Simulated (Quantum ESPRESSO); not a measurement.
Crystal: BaO.

```xyz
2
Lattice="0.0000 2.7500 2.7500 2.7500 0.0000 2.7500 2.7500 2.7500 0.0000" Properties=species:S:1:pos:R:3 pbc="T T T"
Ba    0.0000    0.0000    0.0000
O     2.7500    2.7500    2.7500
```

Base run:

* Program: Quantum ESPRESSO 7.5
* Functional: PBE
* Potentials or basis: PseudoDojo 0.4.1 SR PBE standard
* Cutoff: 1143 eV
* Density cutoff: 4572 eV
* k mesh: 18 × 18 × 18
* Occupations: fixed
* Spin: no spin polarisation

Its results: band gap on the k mesh, mean-field level 1.94 eV, direct.

The run is repeated on the same cell with these changes: functional from PBE to PBEsol; potentials or basis from PseudoDojo 0.4.1 SR PBE standard to PseudoDojo 0.4.1 SR PBEsol standard. What comes out?

Band gap on the k mesh, mean-field level 1.83 eV, direct.

Caveats: this release of the barium file is off; spin-orbit coupling is left out, which moves the levels of the heavy elements.

A k mesh can miss the band edges.

Wall times with 2 atoms in the input: PBEsol single point, 4.9 min; PBE single point, 5.1 min. They ran on one thread of Arm Neoverse V2. The times give a sense of scale, and aren't a controlled comparison. The hosts were shared with other jobs.
